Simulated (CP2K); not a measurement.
# NiO2 (P-3m1) in CP2K: reference runs

Reference runs on NiO2: the cell as given and a disturbed copy.

All numbers are computed with CP2K 2026.2; they aren't measurements. Logs are shortened: lines on timing, memory, paths and dates and some standing lists are left out, and cuts for length are marked.

## Step 1: The crystal as given

It takes space group P-3m1 (No. 164, trigonal). The conventional cell has a = 2.799 Å, b = 2.799 Å, c = 4.618 Å, α = 90.00°, β = 90.00°, γ = 120.00°. Ni (site symmetry -3m) has 6 O at 1.88 Å as nearest neighbours. O (site symmetry 3m) has 3 Ni at 1.88 Å as nearest neighbours.

The cell comes from a database or a generator and needn't be the stable form of this composition.

## Step 2: Single point, PBE, collinear spin, ferromagnetic start

nio2_scf.inp reads:

```
&GLOBAL
  PROJECT nio2_scf
  RUN_TYPE ENERGY_FORCE
  PRINT_LEVEL LOW
&END GLOBAL
&FORCE_EVAL
  METHOD QS
  STRESS_TENSOR ANALYTICAL
  &DFT
    BASIS_SET_FILE_NAME BASIS_MOLOPT_UZH
    POTENTIAL_FILE_NAME POTENTIAL_UZH
    UKS T
    MULTIPLICITY 3
    &MGRID
      CUTOFF 650
      REL_CUTOFF 60
      NGRIDS 4
    &END MGRID
    &QS
      METHOD GPW
      EPS_DEFAULT 1.0E-10
    &END QS
    &KPOINTS
      SCHEME MONKHORST-PACK 11 11 6
      GAMMA_CENTERED T
      SYMMETRY T
      SYMMETRY_BACKEND SPGLIB
    &END KPOINTS
    &SCF
      SCF_GUESS ATOMIC
      EPS_SCF 1.0E-6
      MAX_SCF 150
      ADDED_MOS 15 17
      CHOLESKY OFF
      EPS_EIGVAL 1.0E-7
      &DIAGONALIZATION ON
        ALGORITHM STANDARD
      &END DIAGONALIZATION
      &MIXING ON
        METHOD BROYDEN_MIXING
        ALPHA 0.2
        BETA 1.5
        NBUFFER 10
      &END MIXING
      &SMEAR ON
        METHOD FERMI_DIRAC
        ELECTRONIC_TEMPERATURE [K] 580.226
      &END SMEAR
    &END SCF
    &XC
      &XC_FUNCTIONAL PBE
      &END XC_FUNCTIONAL
    &END XC
    &PRINT
      &KPOINTS ON
      &END KPOINTS
      &MULLIKEN ON
      &END MULLIKEN
      &MO ON
        ENERGIES T
        OCCUPATION_NUMBERS T
        &EACH
          QS_SCF 0
        &END EACH
        ADD_LAST NUMERIC
      &END MO
      &LOWDIN ON
      &END LOWDIN
      &HIRSHFELD ON
        SHAPE_FUNCTION DENSITY
      &END HIRSHFELD
    &END PRINT
  &END DFT
  &SUBSYS
    &CELL
      A 2.7987818650 0.0000000000 0.0000000000
      B -1.3993909325 2.4238161948 0.0000000000
      C 0.0000000000 0.0000000000 4.6182730000
      PERIODIC XYZ
    &END CELL
    &COORD
      Ni  0.0000000000 0.0000000000 2.3091365000
      O   -0.0000000001 1.6158774633 1.3575921494
      O   1.3993909326 0.8079387315 3.2606808506
    &END COORD
    &KIND Ni
      BASIS_SET TZVP-MOLOPT-PBE-GTH-q18
      POTENTIAL GTH-PBE-q18
      MAGNETIZATION 1.0
    &END KIND
    &KIND O
      BASIS_SET TZVP-MOLOPT-PBE-GTH-q6
      POTENTIAL GTH-PBE-q6
    &END KIND
    &PRINT
      &ATOMIC_COORDINATES ON
      &END ATOMIC_COORDINATES
      &CELL ON
      &END CELL
    &END PRINT
  &END SUBSYS
  &PRINT
    &FORCES ON
    &END FORCES
    &STRESS_TENSOR ON
    &END STRESS_TENSOR
  &END PRINT
&END FORCE_EVAL
```

Potentials or basis: POTENTIAL_UZH Ni GTH-PBE-q18, O GTH-PBE-q6; TZVP-MOLOPT-PBE-GTH basis.

Started as:

```sh
> OMP_NUM_THREADS=1 cp2k.psmp -i nio2_scf.inp -o nio2_scf.out
```

nio2_scf.out:

```text

 CP2K| version string:                                       CP2K version 2026.2
 CP2K| Input file name                                              nio2_scf.inp

 GLOBAL| Force Environment number                                              1
 GLOBAL| Basis set file name                                    BASIS_MOLOPT_UZH
 GLOBAL| Potential file name                                       POTENTIAL_UZH
 GLOBAL| MM Potential file name                                     MM_POTENTIAL
 GLOBAL| Coordinate file name                                      __STD_INPUT__
 GLOBAL| Method name                                                        CP2K
 GLOBAL| Project name                                                   nio2_scf
 GLOBAL| Run type                                                   ENERGY_FORCE
 GLOBAL| FFT library                                                       FFTW3
[... 6 lines left out ...]
 GLOBAL| Total number of message passing processes                             1
 GLOBAL| Number of threads for this process                                    1
 GLOBAL| CPU model name                                                  UNKNOWN

 CELL| Volume [angstrom^3]:                                            31.329130
 CELL| Vector a [angstrom]:       2.799     0.000     0.000   |a| =     2.798782
 CELL| Vector b [angstrom]:      -1.399     2.424     0.000   |b| =     2.798782
 CELL| Vector c [angstrom]:       0.000     0.000     4.618   |c| =     4.618273
 CELL| Angle (b,c), alpha [degree]:                                    90.000000
 CELL| Angle (a,c), beta  [degree]:                                    90.000000
 CELL| Angle (a,b), gamma [degree]:                                   120.000000
 CELL| Numerically orthorhombic:                                              NO
 CELL| Periodicity                                                           XYZ

 CELL_REF| Volume [angstrom^3]:                                        31.329130
 CELL_REF| Vector a [angstrom     2.799     0.000     0.000   |a| =     2.798782
 CELL_REF| Vector b [angstrom    -1.399     2.424     0.000   |b| =     2.798782
 CELL_REF| Vector c [angstrom     0.000     0.000     4.618   |c| =     4.618273
 CELL_REF| Angle (b,c), alpha [degree]:                                90.000000
 CELL_REF| Angle (a,c), beta  [degree]:                                90.000000
 CELL_REF| Angle (a,b), gamma [degree]:                               120.000000
 CELL_REF| Numerically orthorhombic:                                          NO
 CELL_REF| Periodicity                                                       XYZ
[... 10 lines left out ...]

  Total number of            - Atomic kinds:                                   2
                             - Atoms:                                          3
                             - Shell sets:                                     3
                             - Shells:                                        25
                             - Primitive Cartesian functions:                 16
                             - Cartesian basis functions:                     77
                             - Spherical basis functions:                     69

  Maximum angular momentum of- Orbital basis functions:                        3
                             - Local part of the GTH pseudopotential:          2
                             - Non-local part of the GTH pseudopotential:      3

 MODULE QUICKSTEP: ATOMIC COORDINATES IN ANGSTROM

   Atom Kind Element         X             Y             Z       Z(eff)     Mass
      1    1 Ni   28      0.000000      0.000000      2.309137  18.0000  58.6934
      2    2 O     8     -0.000000      1.615877      1.357592   6.0000  15.9994
      3    2 O     8      1.399391      0.807939      3.260681   6.0000  15.9994

 SCF PARAMETERS         Density guess:                                    ATOMIC
                        --------------------------------------------------------
                        max_scf:                                             150
                        max_scf_history:                                       0
                        max_diis:                                              4
[... 5 lines left out ...]
                        --------------------------------------------------------
                        level_shift [a.u.]:                             0.000000
                        added MOs                                        15   17
                        --------------------------------------------------------
                        Mixing method:                            BROYDEN_MIXING
[... 11 lines left out ...]
 *******************************************************************************
 BRILLOUIN| K-point scheme                                        Monkhorst-Pack
 BRILLOUIN| K-Point grid                                            11   11    6
 BRILLOUIN| Gamma-centered k-point mesh                                     ON
 BRILLOUIN| K-point symmetry accuracy                               0.100000E-05
[... 64 lines left out ...]
 Number of independent orbital functions:                                     69

 SCF WAVEFUNCTION OPTIMIZATION

  Step     Update method      Time    Convergence         Total energy    Change
  ------------------------------------------------------------------------------
     1 NoMix/Diag. 0.20E+00   10.9     0.86050163      -202.2037555431 -2.02E+02
     2 Broy./Diag. 0.20E+00   11.0     0.09271525      -202.6856686677 -4.82E-01
     3 Broy./Diag. 0.20E+00   11.0     0.07764602      -200.8731056830  1.81E+00
     4 Broy./Diag. 0.20E+00   10.8     0.22926048      -201.1964378748 -3.23E-01
     5 Broy./Diag. 0.20E+00   10.8     0.21206221      -201.6653903260 -4.69E-01
     6 Broy./Diag. 0.20E+00   10.7     0.29231326      -201.2083299910  4.57E-01
     7 Broy./Diag. 0.20E+00   10.8     0.01599576      -201.2418852240 -3.36E-02
     8 Broy./Diag. 0.20E+00   11.0     0.05084350      -200.8070577025  4.35E-01
     9 Broy./Diag. 0.20E+00   10.9     0.16674920      -200.7674047271  3.97E-02
    10 Broy./Diag. 0.20E+00   10.9     0.01185081      -201.4494484458 -6.82E-01
    11 Broy./Diag. 0.20E+00   10.6     0.01164872      -201.8286203335 -3.79E-01
[... 9 lines left out ...]
    21 Broy./Diag. 0.20E+00   11.2     0.00006161      -201.8045688664  8.30E-02
    22 Broy./Diag. 0.20E+00   10.8     0.00005887      -201.8022250753  2.34E-03
    23 Broy./Diag. 0.20E+00   10.8     0.00006014      -201.8017179525  5.07E-04
    24 Broy./Diag. 0.20E+00   10.7     0.00002259      -201.8021356196 -4.18E-04
    25 Broy./Diag. 0.20E+00   11.1     0.00001298      -201.8022501006 -1.14E-04
    26 Broy./Diag. 0.20E+00   10.9     0.00000256      -201.8022564623 -6.36E-06
    27 Broy./Diag. 0.20E+00   11.1     0.00000291      -201.8022174208  3.90E-05
    28 Broy./Diag. 0.20E+00   10.9     0.00000119      -201.8022065471  1.09E-05
    29 Broy./Diag. 0.20E+00   10.8     0.00000151      -201.8022139572 -7.41E-06
    30 Broy./Diag. 0.20E+00   10.9     0.00000021      -201.8022179430 -3.99E-06

  *** SCF run converged in    30 steps ***

  Electronic density on regular grids:        -29.9999999713        0.0000000287
  Core density on regular grids:               29.9999999994       -0.0000000006
  Total charge density on r-space grids:        0.0000000281
  Total charge density g-space grids:           0.0000000281

  Overlap energy of the core charge distribution:               0.00000000000002
  Self energy of the core charge distribution:               -344.67218963696337
  Core Hamiltonian energy:                                     96.38662151396343
  Hartree energy:                                              70.35327038864415
  Exchange-correlation energy:                                -23.86992007469562
  Electronic entropic energy:                                  -0.00000013392673
  Fermi energy:                                                 0.19378310489943

  Total energy:                                              -201.80221794297790
  Total energy (extrapolated to T->0):                       -201.80221787601454

 MO| ALPHA EIGENVALUES AND OCCUPATION NUMBERS FOR K POINT 1
 MO|
 MO|  Index      Eigenvalue [a.u.]        Eigenvalue [eV]             Occupation
 MO|      1              -3.652660             -99.393926               1.000000
 MO|      2              -2.200442             -59.877079               1.000000
 MO|      3              -2.199259             -59.844869               1.000000
 MO|      4              -2.188527             -59.552858               1.000000
 MO|      5              -0.473568             -12.886428               1.000000
 MO|      6              -0.470325             -12.798200               1.000000
[... 508 lines left out ...]
 MO|     30               1.510282              41.096865               0.000000
 MO|     31               1.654474              45.020526               0.000000
 MO| Sum:                                                              15.000000
 MO| E(Fermi):            0.193783 a.u.          5.273106 eV

 [... the levels of further k-points ...]

  Integrated spin density:                                         -0.0000000000
  Integrated absolute spin density:                                 0.0000001896

 !-----------------------------------------------------------------------------!
                     Mulliken Population Analysis

 #  Atom  Element  Kind  Atomic population (alpha,beta) Net charge  Spin moment
       1     Ni       1         8.740558     8.740558     0.518885     0.000000
       2     O        2         3.129721     3.129721    -0.259442    -0.000000
       3     O        2         3.129721     3.129721    -0.259442    -0.000000
 # Total charge and spin       15.000000    15.000000    -0.000000    -0.000000

 !-----------------------------------------------------------------------------!

 !-----------------------------------------------------------------------------!
                           Hirshfeld Charges

  #Atom  Element  Kind  Ref Charge     Population       Spin moment  Net charge
      1       Ni     1      18.000    8.873   8.873            0.000      0.253
      2       O      2       6.000    3.063   3.063           -0.000     -0.127
      3       O      2       6.000    3.063   3.063           -0.000     -0.127

  Total Charge                                                           -0.000
 !-----------------------------------------------------------------------------!

 LOWDIN POPULATION ANALYSIS

 #  Atom  Element  Kind  Atomic population (alpha,beta) Net charge  Spin moment
       1     Ni       1         9.957941     9.957941    -1.915881     0.000000
       2     O        2         2.521030     2.521030     0.957941    -0.000000
       3     O        2         2.521030     2.521030     0.957941    -0.000000
 # Total charge and spin       15.000000    15.000000    -0.000000    -0.000000

 ENERGY| Total FORCE_EVAL ( QS ) energy [hartree]           -201.802220885990096

 FORCES| Atomic forces [hartree/bohr]
 FORCES|   Atom     x               y               z               |f|
 FORCES|      1 -5.87714511E-12  1.88344588E-11  9.07239425E-11   9.28445552E-11
 FORCES|      2  9.66639258E-07 -5.72217323E-07 -1.79859290E-03   1.79859325E-03
 FORCES|      3 -9.66633213E-07  5.72195614E-07  1.79859282E-03   1.79859317E-03
 FORCES| Sum     1.67018273E-13 -2.87540144E-12  5.43971834E-12
 FORCES| Total atomic force                                       6.15519002E-12

 STRESS| Analytical stress tensor [bar]
 STRESS|                        x                   y                   z
 STRESS|      x        4.28345638456E+04  -2.13860214110E+01  -5.50416795704E+00
 STRESS|      y       -2.13860214110E+01   4.28102666671E+04   3.19801710415E+00
 STRESS|      z       -5.50416795704E+00   3.19801710415E+00   1.93857250120E+04
 STRESS| 1/3 Trace                                             3.50101851749E+04
 STRESS| Determinant                                           3.55487390657E+13

 STRESS| Eigenvectors and eigenvalues of the analytical stress tensor [bar]
 STRESS|                        1                   2                   3
 STRESS| Eigenvalues   1.93857232847E+04   4.27978195223E+04   4.28470127176E+04
 STRESS|      x           0.000234606594      0.503025473623      0.864271553301
 STRESS|      y          -0.000136310008      0.864271585143     -0.503025455154
 STRESS|      z           0.999999963190     -0.000000204227     -0.000271331219
```

Run time: 5.8 min. Hardware: 1 thread of Arm Neoverse V1, shared host; peak memory 0.58 GiB.

Results:

```yaml
Free_energy: -5491.3177 eV
Pressure: 3.5 GPa
Largest_force: 0.092 eV/Å
Net_moment: 0.00 μB per cell
Absolute_moment: 0.00 μB per cell
Mulliken_charges: Ni +0.52; O -0.26 e
Hirshfeld_charges: Ni +0.25; O -0.13 e
```

Forces on the atoms (eV/Å):
```
Ni   0.000  0.000  0.000
O    0.000  0.000 -0.092
O    0.000  0.000  0.092
```

Caveat: Mulliken charges move with the basis; the basis of atomic orbitals isn't converged, which shifts pressures, moduli and gaps.

## Step 3: Single point, PBE, collinear spin, ferromagnetic start (atoms moved at random, drawn with an rms of 0.05 Å)

Changes to nio2_scf.inp since step 2:

```diff
@@ -16,3 +16,3 @@
       REL_CUTOFF 60
-      NGRIDS 4
+      NGRIDS 5
     &END MGRID
@@ -50,3 +50,7 @@
     &XC
-      &XC_FUNCTIONAL PBE
+      &XC_FUNCTIONAL
+        &GGA_X_PBE
+        &END GGA_X_PBE
+        &GGA_C_PBE
+        &END GGA_C_PBE
       &END XC_FUNCTIONAL
@@ -81,5 +85,5 @@
     &COORD
-      Ni  0.0000000000 0.0000000000 2.3091365000
-      O   -0.0000000001 1.6158774633 1.3575921494
-      O   1.3993909326 0.8079387315 3.2606808506
+      Ni  0.0219620413 0.0613952642 2.2761805039
+      O   -0.0335000195 1.6436406618 1.3482724744
+      O   1.4425425513 0.8056377221 3.2879517527
     &END COORD
```

Potentials or basis: POTENTIAL_UZH Ni GTH-PBE-q18, O GTH-PBE-q6; TZVP-MOLOPT-PBE-GTH basis.

Started as:

```sh
> OMP_NUM_THREADS=1 cp2k.psmp -i nio2_scf.inp -o nio2_scf.out
```

nio2_scf.out:

```text

 CP2K| version string:                                       CP2K version 2026.2
 CP2K| Input file name                                              nio2_scf.inp

 GLOBAL| Force Environment number                                              1
 GLOBAL| Basis set file name                                    BASIS_MOLOPT_UZH
 GLOBAL| Potential file name                                       POTENTIAL_UZH
 GLOBAL| MM Potential file name                                     MM_POTENTIAL
 GLOBAL| Coordinate file name                                      __STD_INPUT__
 GLOBAL| Method name                                                        CP2K
 GLOBAL| Project name                                                   nio2_scf
 GLOBAL| Run type                                                   ENERGY_FORCE
 GLOBAL| FFT library                                                       FFTW3
[... 6 lines left out ...]
 GLOBAL| Total number of message passing processes                             1
 GLOBAL| Number of threads for this process                                    1
 GLOBAL| CPU model name                                                  UNKNOWN

[... 755 lines left out ...]
       2     O        2         2.516256     2.516249     0.967495     0.000007
       3     O        2         2.531872     2.531880     0.936248    -0.000007
 # Total charge and spin       15.000000    15.000000    -0.000000     0.000000

 ENERGY| Total FORCE_EVAL ( QS ) energy [hartree]           -201.799232949373618

 FORCES| Atomic forces [hartree/bohr]
 FORCES|   Atom     x               y               z               |f|
 FORCES|      1 -8.78964000E-03 -2.03240811E-02  2.54062859E-02   3.37017122E-02
 FORCES|      2  1.44276939E-02  7.86049349E-03 -8.73350126E-03   1.86069813E-02
 FORCES|      3 -5.69593753E-03  1.27544598E-02 -1.74523683E-02   2.23540848E-02
 FORCES| Sum    -5.78836292E-05  2.90872152E-04 -7.79583608E-04
 FORCES| Total atomic force                                       8.34090957E-04

 STRESS| Analytical stress tensor [bar]
 STRESS|                        x                   y                   z
 STRESS|      x        3.55659846420E+04  -1.92899866528E+04  -4.99837531169E+04
 STRESS|      y       -1.92899866528E+04   3.12980863975E+04   1.47308538024E+04
 STRESS|      z       -4.99837531169E+04   1.47308538024E+04  -6.02535192605E+03
 STRESS| 1/3 Trace                                             2.02795730378E+04
 STRESS| Determinant                                          -6.19706090413E+13

 STRESS| Eigenvectors and eigenvalues of the analytical stress tensor [bar]
 STRESS|                        1                   2                   3
 STRESS| Eigenvalues  -3.94036872462E+04   1.94711771972E+04   8.07712291625E+04
 STRESS|      x           0.550338677724      0.379050510184      0.743940891826
 STRESS|      y          -0.023739197225      0.897753007691     -0.439859054353
 STRESS|      z           0.834603972143     -0.224410890803     -0.503066557995
```

Wall time 8.6 min (1 thread of Arm Neoverse V1, shared host); peak memory 0.74 GiB.

Results:

| Item | Value |
| --- | --- |
| Free energy | -5491.2364 eV |
| Pressure | 2.0 GPa |
| Largest force | 1.733 eV/Å |
| Net moment | 0.00 μB per cell |
| Absolute moment | 0.00 μB per cell |
| Mulliken charges | Ni +0.53; O -0.25, -0.28 e |
| Hirshfeld charges | Ni +0.25; O -0.13, -0.12 e |

Forces on the atoms (eV/Å):
```
Ni  -0.452 -1.045  1.306
O    0.742  0.404 -0.449
O   -0.293  0.656 -0.897
```

Stress tensor (GPa, compression positive):
```
 3.56 -1.93 -5.00
-1.93  3.13  1.47
-5.00  1.47 -0.60
```

Caveat: Mulliken charges move with the basis; the basis of atomic orbitals isn't converged, which shifts pressures, moduli and gaps.
